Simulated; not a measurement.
The system is Ir.

```
CELL_PARAMETERS angstrom
0.00000 1.91560 1.91560
1.91560 0.00000 1.91560
1.91560 1.91560 0.00000
ATOMIC_POSITIONS crystal
Ir 0.00000 0.00000 0.00000
```

Program: an electronic-structure code. Alike in all runs: task band structure; potentials or basis all-electron LAPW, scalar-relativistic; no spin polarisation; cell as given; k mesh 12 × 12 × 12; cutoff (eV) 284; smearing fermi-dirac 0.05 eV; basis error allowed 0.001 eV/atom.

Question: Order these runs on this cell by their pressure, lowest first.
A. level r2SCAN
B. level PBEsol
C. level PBE
D. level LDA

Answer: D (-6.6 GPa), B (-0.7 GPa), A (3.7 GPa), C (11.1 GPa).

Run times: 4 timed runs behind this needed 10 to 14 s of wall time each, on one thread of Arm Neoverse V1. The hosts were shared with other jobs. The program was a development build.
